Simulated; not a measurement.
# SnTe (Fm-3m): settings compared

One crystal, SnTe, is run at these levels: r2SCAN, rPW86-PBE+rVV10; tasks: elastic constants, single point, equation of state.

Program: an electronic-structure code. These are calculated values, not measurements. Logs are shortened: lines on timing, memory, paths and dates and some standing lists are left out, and cuts for length are marked.

**The experiment to reproduce.**

From a printed reference work, textbook, for a bulk crystal of SnTe at 300 K: band gap 0.18 eV (direct).

The runs below are set against these values where they give the same quantity.

### 1 The structure

The structure is cubic, space group Fm-3m (No. 225). The conventional cell has a = 6.302 Å, b = 6.302 Å, c = 6.302 Å, α = 90.00°, β = 90.00°, γ = 90.00°. Around Te (site symmetry m-3m) lie 6 Sn at 3.15 Å. Sn (site symmetry m-3m) is surrounded by 6 Te at 3.15 Å.

### 2 Elastic constants, r2SCAN

The input, input.yaml:

```yaml
crystal:
  lattice:
    - [0.0, 3.15085, 3.15085]
    - [3.15085, 0.0, 3.15085]
    - [3.15085, 3.15085, 0.0]
  atoms:
    - { symbol: Te, position: [0.5, 0.5, 0.5] }
    - { symbol: Sn, position: [0.0, 0.0, 0.0] }
hamiltonian:
  xc: r2scan
  pseudopotentials: { kind: paw }
kpoints:
  mp_grid: { grid: [6, 6, 6] }
scf:
  occupations: { method: fixed }
output:
  forces: true
  stress: true
elastic:
  mode: relaxed_ion
  stencil: two_point
```

Potentials or basis: built-in PAW.

Started as:

```sh
$ dft run input.yaml --threads 2 --pin off --max-ram 5120MiB --backend cpu --events-out ev --progress --plain --runs-dir out
```

Standard output:

```text
Warning: RAYON_NUM_THREADS=2 ignored (pool sized by the plan → 2); use --threads N
Engine: dft, aarch64-unknown-linux-gnu
Pseudopotentials: kind: paw
Pseudopotential: Te, paw, valence charge 16, recommended cutoff 500 eV (meta_gga), Te.paw
Pseudopotential: Sn, paw, valence charge 14, recommended cutoff 500 eV (meta_gga), Sn.paw
Functional definition: r2SCAN
  parameter k0 = 0.174
  parameter k1 = 0.065
  parameter a1 = 4.9479
  exchange = r2scan_x(k0 = k0, k1 = k1, a1 = a1)
  correlation = r2scan_c
Crystal: 2 atoms, lattice volume = 62.562 Å³
Basis set: ecut = 500 eV, 1639 PW (Γ), exchange–correlation on 144×144×144 points (64 copies of the dense FFT grid, shifted against one another)
Bands: 19, of which v1, the nominal top of the filled ones, is band 15 counted from 1 (14 counted from 0)
Symmetry: 48 space group operations
Space group: Fm-3m (ITA 225), of the structure as read, at distance tolerance 4.0e-5 Å
k-points: 16 of 216
Non-local potential: Te, projectors of the file, l = 0: 2, l = 1: 2, l = 2: 2, l = 3: 2
Non-local potential: Sn, projectors of the file, l = 0: 2, l = 1: 2, l = 2: 2, l = 3: 2
PAW form: soft (Blöchl's): semilocal exchange-correlation on the pseudo side does not see the compensation charge
PAW frozen core: Te, regenerated for the run's functional (the file was generated under x = pbe(κ = 0.804, μ = 0.2195149727645171), c = pbe(β = 0.06672455060314922))
PAW frozen core: Sn, regenerated for the run's functional (the file was generated under x = pbe(κ = 0.804, μ = 0.2195149727645171), c = pbe(β = 0.06672455060314922))
PAW one-centre angular grid: Te, 590 points (default); XC on 160 Gauss nodes
PAW one-centre angular grid: Sn, 590 points (default); XC on 249 of its mesh's 2787 points in the sphere
Initial density: superposition of atomic densities (neutral atoms: chi_scale 0, normalization atom), corrected by the library's trained network
Initial wavefunctions: pseudopotential atomic-orbital guess
Functional: x = r2scan, c = r2scan; τ floored in thin density (d = 2e-4 eV/Å³)
SCF iter   1: F=—  HF=-13033.958747 eV  |F-HF|=—  |Δ(HF+E_count)|=         —  Δρ=3.42e-3  dr2=5.57e-3  dr2_τ=6.14e-4  ethr=1.77e-3  ⟨swp⟩=4.9  Hψ=1300  notcnv=0  defer=27
preconditioner: auto → none  [insulator: Δε(μ)=0.000 eV  Ē_g=9.182 eV  n_scr=14 (ndim 8)  ℏωp=14.8 eV  f_vac=0.009  ε∞_Penn≈3.6]
SCF iter   2: F=—  HF=-13033.969175 eV  |F-HF|=—  |Δ(HF+E_count)|=   1.04e-2  Δρ=1.30e-3  dr2=8.42e-4  dr2_τ=2.81e-5  ethr=1.86e-5  ⟨swp⟩=2.8  Hψ=649  notcnv=0  defer=29
SCF iter   3: F=—  HF=-13033.969518 eV  |F-HF|=—  |Δ(HF+E_count)|=   3.43e-4  Δρ=3.97e-4  dr2=4.73e-5  dr2_τ=3.54e-6  ethr=2.81e-6  ⟨swp⟩=2.0  Hψ=580  notcnv=0  defer=28
SCF iter   4: F=—  HF=-13033.969536 eV  |F-HF|=—  |Δ(HF+E_count)|=   1.81e-5  Δρ=1.09e-4  dr2=3.19e-6  dr2_τ=8.35e-8  ethr=1.58e-7  ⟨swp⟩=2.0  Hψ=456  notcnv=0  defer=22
SCF iter   5: F=—  HF=-13033.969538 eV  |F-HF|=—  |Δ(HF+E_count)|=   2.17e-6  Δρ=2.71e-5  dr2=1.00e-6  dr2_τ=4.21e-9  ethr=1.06e-8  ⟨swp⟩=2.1  Hψ=545  notcnv=0  defer=4
[... 61 lines left out ...]
SCF 6 converged in 5 iterations: F = -13033.969523 eV  dr2 = 4.80e-14
SCF converged after 2 iterations
Free energy (F): -13033.969538 eV
Harris-Foulkes:  -13033.969538 eV  (|F-HF|=3.64e-12)
Internal energy: -13033.969538 eV  (E = F + TS)
E sigma→0 (E₀):  -13033.969538 eV
Fermi energy:    9.836392 eV
--- Per-component energies (eV) ---
  E_band       = -374.949178
  E_kinetic    = 365.730961
  E_local      = -2153.188853  (includes V_loc(G=0)·N_el)
  E_nonlocal   = -343.622688
  E_hartree    = 1354.806011
  E_xc         = -491.111459
  E_vxc        = -217.331705  (∫ρ·V_xc dr)
  E_paw        = -8842.113125  (= ΣΔE_a)
  E_vpaw       = -749.535819  (= ΣTr[D̂ρ^β])
  E_aug_tail   = -0.000036  (compensation charges beyond the density's cutoff)
  E_vtau       = 13.386941  (kinetic-family band-sum trace: ∫τ·v_τ [+ j·A + Jᵃ·Aᵃ] dr)
  E_ewald      = -2925.490525
  E_core_change = 1.020175  (= ΣΔE_core)
  E_smearing   = -0.000000  (= −TS)
  E_closure    = 0.000000  (closes the sum)
  Σ components = -13033.969538   (vs F -13033.969538, Δ=0.00e0)
--- Forces (eV/Å), atoms counted from 1 ---
  atom   1  Te     0.00000000    -0.00000000    -0.00000000
  atom   2  Sn     0.00000000    -0.00000000    -0.00000000
  max |Σ_I F_I| component: 4.00e-29 eV/Å
--- Stress (GPa, compression-positive) ---
        1.784527       0.000000      -0.000000
        0.000000       1.784527       0.000000
       -0.000000      -0.000000       1.784527
  P = ⅓ Tr σ = 1.7845 GPa (17.845 kbar)
--- Band table (eV; the first three rows and the last of 16) ---
  k-point 0: bands = ["-28.3573", "-28.3573", "-28.3509", "-28.3509", "-28.3509", "-13.0831", "-13.0831", "-13.0783", "-13.0783", "-13.0783", "-3.7509", "5.0161", "7.2604", "7.2604", "7.2604", "13.1829", "13.1829", "13.1829", "14.7321"]
  k-point 1: bands = ["-28.3572", "-28.3572", "-28.3508", "-28.3507", "-28.3507", "-13.0848", "-13.0848", "-13.0780", "-13.0767", "-13.0767", "-3.5061", "3.7009", "7.3114", "7.3114", "8.2000", "12.0653", "12.0653", "12.1977", "14.7428"]
  k-point 2: bands = ["-28.3571", "-28.3571", "-28.3506", "-28.3503", "-28.3503", "-13.0885", "-13.0885", "-13.0772", "-13.0731", "-13.0731", "-2.8666", "1.8635", "7.4830", "7.4830", "9.1329", "10.6397", "10.6397", "10.8385", "15.9178"]
  k-point 15: bands = ["-28.3576", "-28.3568", "-28.3508", "-28.3499", "-28.3495", "-13.1000", "-13.0825", "-13.0786", "-13.0712", "-13.0673", "-1.9892", "2.1730", "4.1247", "5.0178", "7.6179", "11.8944", "13.3721", "15.3627", "15.6136"]
--- Elastic constants: 2 strain directions × 2 members + reference (group order 48) ---
  dense FFT box of the reference and of every strained cell: 36×36×36
  strains applied: 11, 23; error gains: componentwise 1.00 (the most a stress slope's error grows in a printed constant), spectral 1.73 (1 for all six strains in a standard setting)
  C = ∂σ_k/∂η_j (tension-positive GPa; Voigt order 11 22 33 23 13 12):
       147.310      5.805      5.805     -0.000      0.000     -0.000
         5.805    147.310      5.805     -0.000     -0.000      0.000
         5.805      5.805    147.310      0.000     -0.000     -0.000
        -0.000      0.000      0.000     18.034     -0.000      0.000
        -0.000      0.000      0.000      0.000     18.034      0.000
        -0.000      0.000     -0.000      0.000     -0.000     18.034
  reference stress σ⁰ (GPa):     -1.785     -1.785     -1.785      0.000     -0.000     -0.000
  C* (energy form; C + prestress term) asymmetry max|C*_kj − C*_jk| = 4.441e-15 GPa — a small one proves nothing (zero by symmetry where the batch's group is 432, −43m or m−3m); a large one is finite-difference/SCF noise where every solve meets its electron count
  moduli (Voigt/Reuss/Hill, GPa): K = 52.97/52.97/52.97   G = 39.12/25.69/32.41   E = 80.75   ν = 0.246
  mechanically stable: yes (min eigenvalue of sym C = 18.03 GPa)
  strain η (Voigt 11):  stress-route row diagonal C_11 = 147.31 GPa, energy-path curvature d²(F+E_count+ΔE)/dδ²/Ω₀ = 147.32 GPa
         δ    σ_11 (GPa)             F (eV)   n_scf  n_hpsi   n_pw
    -2.000e-3      -2.0827      -13033.9680290       8   11920   1600   relax 0 steps, max|allowed force component| 6.09e-29 eV/Å
     2.000e-3      -1.4935      -13033.9708172       6    9938   1639   relax 0 steps, max|allowed force component| 5.67e-29 eV/Å
  strain η (Voigt 23):  stress-route row diagonal C_44 = 18.03 GPa, energy-path curvature d²(F+E_count+ΔE)/dδ²/Ω₀ = 18.94 GPa
         δ    σ_23 (GPa)             F (eV)   n_scf  n_hpsi   n_pw
    -2.000e-3      -0.0361      -13033.9695231       9   17214   1615   relax 0 steps, max|allowed force component| 1.34e-29 eV/Å
     2.000e-3       0.0361      -13033.9695231       5   12247   1615   relax 0 steps, max|allowed force component| 1.26e-29 eV/Å
```

elastic.tsv:

```text
[... 16 lines left out ...]
6	-1.9119478779e-29	1.8725048385e-29	-7.8886090522e-31	2.3665827157e-30	-1.5777218104e-30	1.8033821963e1	-1.8528889464e-16	-1.8528889464e-16	-1.8528889464e-16	2.3665827157e-30	-1.5777218104e-30	1.8033821963e1	-2.3454868096e-40	9.6296497219e-35	-2.3738745902e-66	-1.2037062152e-35	-1.2037062152e-35	-3.3858340754e-3
```

elastic_members.tsv:

```text
# convention: tension-positive GPa; Voigt order 11 22 33 23 13 12; engineering shear strains; stresses and constants hold the Pulay correction, whose part of sigma0, of c and of each member's stress the lines and columns named pulay_correction_..._gpa give (of c_energy it is that of c and, on the columns of strains 1 to 3, that of sigma0; of a layer's constants it is that of c in the plane, times a tenth of its plane spacing in ang); where a line pulay_correction_withheld stands none holds it
[... 10 lines left out ...]
3	2.0000000000e-3	-1.7844803313e0	-1.7845803482e0	-1.7845803482e0	3.6067827242e-2	-2.7793334197e-16	0.0000000000e0	-1.3033969523e4	-1.3033969523e4	5	12247	1615	0	1.2621774484e-29	0.0000000000e0	-1.2160608687e-2	-1.2149732290e-2	-1.2149732290e-2	-6.7712608566e-6	-0.0000000000e0	2.1204631192e-21	5.1180933996e-6	0.0000000000e0
```

Run time: 17 s. Hardware: 2 threads of Arm Neoverse V2, shared host; peak memory 0.59 GiB.

What came out:

| Quantity | Value |
| --- | --- |
| Free energy | -13033.9695 eV |
| Pressure | 1.8 GPa |
| Band gap on the k mesh | 0.03 eV, direct |
| Elastic constants C11, C12, C44 | 147, 6, 18 GPa |
| Voigt bulk modulus | 53 GPa |

Elastic tensor in Voigt notation (GPa, in the Cartesian axes of the cell as first typed):
```
147   6   6   0   0   0
  6 147   6   0   0   0
  6   6 147   0   0   0
  0   0   0  18   0   0
  0   0   0   0  18   0
  0   0   0   0   0  18
```

Caveat: spin-orbit coupling is left out, which moves the levels of the heavy elements; the PAW data sets come from PBE, with cores solved anew for the run's functional, which leaves a small shift of forces and pressure.

### 3 Single point, rPW86-PBE+rVV10, 29.40 Å³/atom (volume scaled by 0.94)

The input, input.yaml:

```yaml
crystal:
  lattice:
    - [0.0, 3.0865288906, 3.0865288906]
    - [3.0865288906, 0.0, 3.0865288906]
    - [3.0865288906, 3.0865288906, 0.0]
  atoms:
    - { symbol: Te, position: [0.5, 0.5, 0.5] }
    - { symbol: Sn, position: [0.0, 0.0, 0.0] }
hamiltonian:
  xc: { exchange: rpw86, correlation: pbe }
  pseudopotentials: { kind: paw }
  dispersion: rvv10
kpoints:
  mp_grid: { grid: [7, 7, 7] }
scf:
  occupations: { method: fermi_dirac, width: 0.05 }
output:
  forces: true
  stress: true
  eigenvalues: true
```

Potentials or basis: built-in PAW.

Started as:

```sh
$ dft run input.yaml --threads 2 --pin off --max-ram 5120MiB --backend cpu --events-out ev --progress --plain --runs-dir out
```

It took 1.4 s on 2 threads of Arm Neoverse V2, shared host; peak memory 0.37 GiB.

It converged, with:

```yaml
Free_energy: -13095.6461 eV
Pressure: 7.5 GPa
```

Caveat: this odd mesh misses L, where the gap lies, so gap, dielectric constants and Born charges aren't listed; the PAW data sets come from PBE, with cores solved anew for the run's functional, which leaves a small shift of forces and pressure.

### 4 Single point, rPW86-PBE+rVV10, 30.03 Å³/atom (volume scaled by 0.96)

Changes to input.yaml since step 3:

```diff
@@ -2,5 +2,5 @@
   lattice:
-    - [0.0, 3.0865288906, 3.0865288906]
-    - [3.0865288906, 0.0, 3.0865288906]
-    - [3.0865288906, 3.0865288906, 0.0]
+    - [0.0, 3.1082657258, 3.1082657258]
+    - [3.1082657258, 0.0, 3.1082657258]
+    - [3.1082657258, 3.1082657258, 0.0]
   atoms:
```

Started as:

```sh
$ dft run input.yaml --threads 2 --pin off --max-ram 5120MiB --backend cpu --events-out ev --progress --plain --runs-dir out
```

Run time: 1.6 s. Hardware: 2 threads of Arm Neoverse V2, shared host; peak memory 0.36 GiB.

The run converged. Its results:

```
Free energy : -13095.6991 eV
Pressure    : 6.1 GPa
```

Caveat: this odd mesh misses L, where the gap lies, so gap, dielectric constants and Born charges aren't listed; the PAW data sets come from PBE, with cores solved anew for the run's functional, which leaves a small shift of forces and pressure.

### 5 Single point, rPW86-PBE+rVV10, 30.66 Å³/atom (volume scaled by 0.98)

Changes to input.yaml since step 4:

```diff
@@ -2,5 +2,5 @@
   lattice:
-    - [0.0, 3.1082657258, 3.1082657258]
-    - [3.1082657258, 0.0, 3.1082657258]
-    - [3.1082657258, 3.1082657258, 0.0]
+    - [0.0, 3.1297027185, 3.1297027185]
+    - [3.1297027185, 0.0, 3.1297027185]
+    - [3.1297027185, 3.1297027185, 0.0]
   atoms:
@@ -20 +20,5 @@
   eigenvalues: true
+  write_density: true
+  write_potential: true
+  elf: true
+  volumetric_format: npy
```

Started as:

```sh
$ dft run input.yaml --threads 2 --pin off --max-ram 5120MiB --backend cpu --events-out ev --progress --plain --runs-dir out
```

Run time: 1.9 s. Hardware: 2 threads of Arm Neoverse V2, shared host; peak memory 0.37 GiB.

Results (log left out):

```
Free energy : -13095.7415 eV
Pressure    : 4.8 GPa
```

Caveat: this odd mesh misses L, where the gap lies, so gap, dielectric constants and Born charges aren't listed; the PAW data sets come from PBE, with cores solved anew for the run's functional, which leaves a small shift of forces and pressure.

### 6 Single point, rPW86-PBE+rVV10, 31.28 Å³/atom

Changes to input.yaml since step 5:

```diff
@@ -2,5 +2,5 @@
   lattice:
-    - [0.0, 3.1297027185, 3.1297027185]
-    - [3.1297027185, 0.0, 3.1297027185]
-    - [3.1297027185, 3.1297027185, 0.0]
+    - [0.0, 3.15085, 3.15085]
+    - [3.15085, 0.0, 3.15085]
+    - [3.15085, 3.15085, 0.0]
   atoms:
```

Potentials or basis: built-in PAW.

Started as:

```sh
$ dft run input.yaml --threads 2 --pin off --max-ram 5120MiB --backend cpu --events-out ev --progress --plain --runs-dir out
```

Wall time 1.7 s (2 threads of Arm Neoverse V2, shared host); peak memory 0.38 GiB.

It converged, with:

- Free energy: -13095.7743 eV
- Pressure: 3.6 GPa

Caveat: this odd mesh misses L, where the gap lies, so gap, dielectric constants and Born charges aren't listed; the PAW data sets come from PBE, with cores solved anew for the run's functional, which leaves a small shift of forces and pressure.

### 7 Single point, rPW86-PBE+rVV10, 31.91 Å³/atom (volume scaled by 1.02)

Changes to input.yaml since step 6:

```diff
@@ -2,5 +2,5 @@
   lattice:
-    - [0.0, 3.15085, 3.15085]
-    - [3.15085, 0.0, 3.15085]
-    - [3.15085, 3.15085, 0.0]
+    - [0.0, 3.1717171644, 3.1717171644]
+    - [3.1717171644, 0.0, 3.1717171644]
+    - [3.1717171644, 3.1717171644, 0.0]
   atoms:
@@ -20,5 +20 @@
   eigenvalues: true
-  write_density: true
-  write_potential: true
-  elf: true
-  volumetric_format: npy
```

Started as:

```sh
$ dft run input.yaml --threads 2 --pin off --max-ram 5120MiB --backend cpu --events-out ev --progress --plain --runs-dir out
```

Run time: 1.5 s. Hardware: 2 threads of Arm Neoverse V2, shared host; peak memory 0.37 GiB.

It converged, with:

```
Free energy : -13095.7984 eV
Pressure    : 2.6 GPa
```

Caveat: this odd mesh misses L, where the gap lies, so gap, dielectric constants and Born charges aren't listed; the PAW data sets come from PBE, with cores solved anew for the run's functional, which leaves a small shift of forces and pressure.

### 8 Single point, rPW86-PBE+rVV10, 32.53 Å³/atom (volume scaled by 1.04)

Changes to input.yaml since step 7:

```diff
@@ -2,5 +2,5 @@
   lattice:
-    - [0.0, 3.1717171644, 3.1717171644]
-    - [3.1717171644, 0.0, 3.1717171644]
-    - [3.1717171644, 3.1717171644, 0.0]
+    - [0.0, 3.1923133075, 3.1923133075]
+    - [3.1923133075, 0.0, 3.1923133075]
+    - [3.1923133075, 3.1923133075, 0.0]
   atoms:
@@ -20 +20,5 @@
   eigenvalues: true
+  write_density: true
+  write_potential: true
+  elf: true
+  volumetric_format: npy
```

Started as:

```sh
$ dft run input.yaml --threads 2 --pin off --max-ram 5120MiB --backend cpu --events-out ev --progress --plain --runs-dir out
```

It took 2.1 s on 2 threads of Arm Neoverse V2, shared host; peak memory 0.37 GiB.

The run converged. Its results:

| Quantity | Value |
| --- | --- |
| Free energy | -13095.8146 eV |
| Pressure | 1.6 GPa |

Caveat: this odd mesh misses L, where the gap lies, so gap, dielectric constants and Born charges aren't listed; the PAW data sets come from PBE, with cores solved anew for the run's functional, which leaves a small shift of forces and pressure.

### 9 Single point, rPW86-PBE+rVV10, 33.16 Å³/atom (volume scaled by 1.06)

Changes to input.yaml since step 8:

```diff
@@ -2,5 +2,5 @@
   lattice:
-    - [0.0, 3.1923133075, 3.1923133075]
-    - [3.1923133075, 0.0, 3.1923133075]
-    - [3.1923133075, 3.1923133075, 0.0]
+    - [0.0, 3.2126470615, 3.2126470615]
+    - [3.2126470615, 0.0, 3.2126470615]
+    - [3.2126470615, 3.2126470615, 0.0]
   atoms:
@@ -20,5 +20 @@
   eigenvalues: true
-  write_density: true
-  write_potential: true
-  elf: true
-  volumetric_format: npy
```

Potentials or basis: built-in PAW.

Started as:

```sh
$ dft run input.yaml --threads 2 --pin off --max-ram 5120MiB --backend cpu --events-out ev --progress --plain --runs-dir out
```

It took 1.5 s on 2 threads of Arm Neoverse V2, shared host; peak memory 0.37 GiB.

The run converged. Its results:

```
Free energy : -13095.8238 eV
Pressure    : 0.7 GPa
```

Caveat: this odd mesh misses L, where the gap lies, so gap, dielectric constants and Born charges aren't listed; the PAW data sets come from PBE, with cores solved anew for the run's functional, which leaves a small shift of forces and pressure.

### 10 Equation of state, rPW86-PBE+rVV10

Potentials or basis: built-in PAW.

This step only gathers the single runs of the series.

Results:

* Equilibrium volume: 33.75 Å³/atom (rough: see the caveat)
* Bulk modulus: 41 GPa (rough)

Energy against volume, from the lowest point:
```tsv
volume (Å³/atom)	energy (meV/atom)
29.404	88.83
30.030	62.34
30.656	41.14
31.281	24.75
31.907	12.70
32.532	4.57
33.158	0.00
```

Caveat: the potentials were made for another functional, which shifts forces and pressure; this odd mesh misses L, where the gap lies, so gap, dielectric constants and Born charges aren't listed; the minimum lies near or beyond the end of the volumes run.

### 11 Comparison with measurements

Step 2. Against the measured gap of SnTe, 0.18 eV (direct; 300 K; a printed reference work, textbook), the calculated 0.03 eV is off by -0.15 eV. Spin-orbit coupling on Sn, Te is left out. The value is that of r2SCAN on a finite k mesh, which can miss the band edges, without temperature or zero-point motion.
